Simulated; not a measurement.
**TaAl3: frozen-core PAW against all-electron methods**

```
CELL_PARAMETERS angstrom
-1.92060 1.92060 4.27010
1.92060 -1.92060 4.27010
1.92060 1.92060 -4.27010
ATOMIC_POSITIONS crystal
Ta 0.50000 0.50000 0.00000
Al 0.00000 0.00000 0.00000
Al 0.75000 0.25000 0.50000
Al 0.25000 0.75000 0.50000
```

Atom numbers follow the list: Ta1, Al2, Al3, Al4.

The geometry is COD entry 4312726, unchecked; take it as a test cell.

No spin–orbit coupling, which matters for the heavy atoms here.

Levels of theory: DFT, LDA, PAW with the program's default frozen-core files, scalar-relativistic; DFT, LDA, all-electron PAW with datasets made for the crystal, scalar-relativistic; DFT, LDA, all-electron LAPW, scalar-relativistic.

For PAW: a Γ-centred 15×15×15 k mesh, Fermi–Dirac smearing of 0.05 eV, cutoff 420 eV, no spin polarisation; the PAW files were made with PBE, and the program remakes their frozen cores for this functional. The crystal-made all-electron datasets (AE datasets) take a cutoff of 260 eV at this cell. LAPW targets a basis error of 1 meV/atom. The runs share mesh, smearing and spin set-up. Plane-wave (PAW) pressures include the program's estimate of the Pulay term.

Stress and pressure are positive in compression.

Spin–orbit coupling is left out, which moves gradients at and beside heavy atoms by some per cent and at worst by a factor of two.

In a metal, gradients converge slowly with the k mesh: the values move by tens of per cent from one mesh to another, at times in sign, so only the comparison on one mesh counts.

Levels count from the Fermi level.

| quantity | PAW | AE datasets | LAPW |
| --- | --- | --- | --- |
| pressure (GPa) | -4.77 | -4.88 | -4.87 |
| stress xx (GPa) | -4.83 | -4.96 | -4.95 |
| stress zz (GPa) | -4.63 | -4.73 | -4.72 |
| highest filled level at S (eV) | -0.232 | -0.234 | -0.234 |
| lowest empty level at S (eV) | 1.175 | 1.172 | 1.171 |
| highest filled level at Γ (eV) | -2.218 | -2.222 | -2.222 |
| lowest empty level at Γ (eV) | 0.145 | 0.148 | 0.148 |
| largest principal field gradient Vzz at Ta1 (10²¹ V/m²) | -23.64 | -23.30 | – |
| largest principal field gradient Vzz at Al2 (10²¹ V/m²) | 4.32 | 4.32 | – |
| largest principal field gradient Vzz at Al3 (10²¹ V/m²) | -0.93 | -0.94 | – |

PAW's pressure differs from the LAPW value by +0.11 GPa.

Cost: 3 timed runs behind this (inputs of 4 atoms) took 75 s to 3.3 min of wall time each, on one thread of Arm Neoverse V2. Launch command: `dft run input.yaml --threads 1 --pin off --max-ram 4096MiB --backend cpu --events-out ev --progress --plain --runs-dir out`. The hosts were shared, and the program was a development build.
